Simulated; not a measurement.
Crystal: Te3As2 (Kalgoorlieite).

```
CELL_PARAMETERS angstrom
7.17865 -2.00995 0.00000
7.17865 2.00995 0.00000
-0.88117 0.00000 9.85970
ATOMIC_POSITIONS crystal
Te 0.62560 0.62560 0.96450
Te 0.37440 0.37440 0.03550
Te 0.22230 0.22230 0.66100
Te 0.77770 0.77770 0.33900
Te 0.97110 0.97110 0.71320
Te 0.02890 0.02890 0.28680
As 0.38670 0.38670 0.55940
As 0.61330 0.61330 0.44060
As 0.79740 0.79740 0.85920
As 0.20260 0.20260 0.14080
```

* Program: an electronic-structure code
* Task: relaxation of cell and atoms
* Functional: r2SCAN
* Dispersion: D3(BJ)
* Potentials or basis: built-in PAW
* Cutoff: 500 eV (not typed: the program's choice for these potentials)
* k mesh: 7 × 7 × 3
* Occupations: fermi-dirac, width 0.05 eV
* Spin: no spin polarisation

At the start: volume 28.45 Å³/atom.

How do energy, volume and symmetry change on relaxing?

It ends after 6 steps and the volume is 29.07 Å³/atom (+2.2 %); space group C2/m (No. 12, to 0.05 Å).

The path:
```
step  energy change (eV)  largest force (eV/Å)  volume (Å³)
   1              0.0000                0.1316       284.53
   2             -0.0186                0.0313       290.57
   3             -0.0192                0.0256       290.41
   4             -0.0198                0.0142       290.51
   5             -0.0199                0.0095       290.69
   6             -0.0207                0.0095       290.69
```

Final structure:
```
Te As
1.0
     7.28658   -2.00933    0.01514
     7.28658    2.00933    0.01514
    -0.87363    0.00000    9.92523
Te As
6 4
Direct
  0.62802 0.62802 0.96723
  0.37198 0.37198 0.03277
  0.22126 0.22126 0.66343
  0.77874 0.77874 0.33657
  0.96556 0.96556 0.71252
  0.03444 0.03444 0.28748
  0.38241 0.38241 0.56105
  0.61759 0.61759 0.43895
  0.79546 0.79546 0.85870
  0.20454 0.20454 0.14130
```

Caveat: the plane-wave basis is chosen anew once the cell has moved, so the energies of steps on either side of that aren't comparable; the PAW data sets come from PBE, with cores solved anew for the run's functional, which leaves a small shift of forces and pressure; the dispersion damping was fitted for another functional or another form of the correction.

The r2SCAN+D3(BJ) cell relaxation behind this (10 atoms in its input) took 4.4 min on 4 threads of Arm Neoverse V2, with a peak memory of 2.6 GiB. Launch command: `dft run input.yaml --threads 4 --pin off --max-ram 11264MiB --backend cpu --events-out ev --progress --plain --runs-dir out`. The host was shared, so the time is rough. The program was a development build.
